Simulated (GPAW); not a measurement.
Runs of GPAW 26.7.0 on Cr3As. Symmetry: Fm-3m, No. 225, cubic system. Conventional cell: a = 5.775 Å, b = 5.775 Å, c = 5.775 Å, α = 90.00°, β = 90.00°, γ = 90.00°. As (site symmetry m-3m) is surrounded by 8 Cr at 2.50 Å. Around Cr (site symmetry m-3m) lie 8 Cr at 2.50 Å. Around Cr (site symmetry -43m) lie 4 As at 2.50 Å and 4 Cr at 2.50 Å. The cell comes from a database or a generator and needn't be the stable form of this composition.

```tsv
level	U	pressure (GPa)	moment (μB)
PBEsol+U	Cr d U = 8 eV	84.6	14.08
PBEsol+U	Cr d U = 3 eV	54.1	11.17
PBEsol+U	Cr d U = 6 eV	79.6	13.51
PBEsol+U	Cr d U = 2 eV	12.7	4.95
PBEsol+U	Cr d U = 4 eV	66.1	12.33
PBEsol	-	(a)	0.78
```

Alike in all rows: task band structure; potentials or basis PAW data sets generated in the run's folder for this functional, pw; spin collinear, ferromagnetic start; cell as given; k mesh 8 × 8 × 8; cutoff (eV) 600; smearing fermi-dirac 0.05 eV.

Q: Estimate the missing entries.

A: (a) -7.6.

Caveats: only a ferromagnetic start was run, and an antiferromagnetic order may lie lower in energy (some runs); the U is typed as a test and isn't derived for this compound (some runs); the pressure on the cell as given is tens of GPa (some runs).

Wall times with 4 atoms in the input: PBEsol+U band structure (5 runs), 1.7 to 1.8 min each; PBEsol band structure, 6.5 min. They ran on one thread of AMD EPYC 9R45 (Zen 5). This isn't a like-for-like benchmark. The hosts were shared with other jobs, which can slow a run.
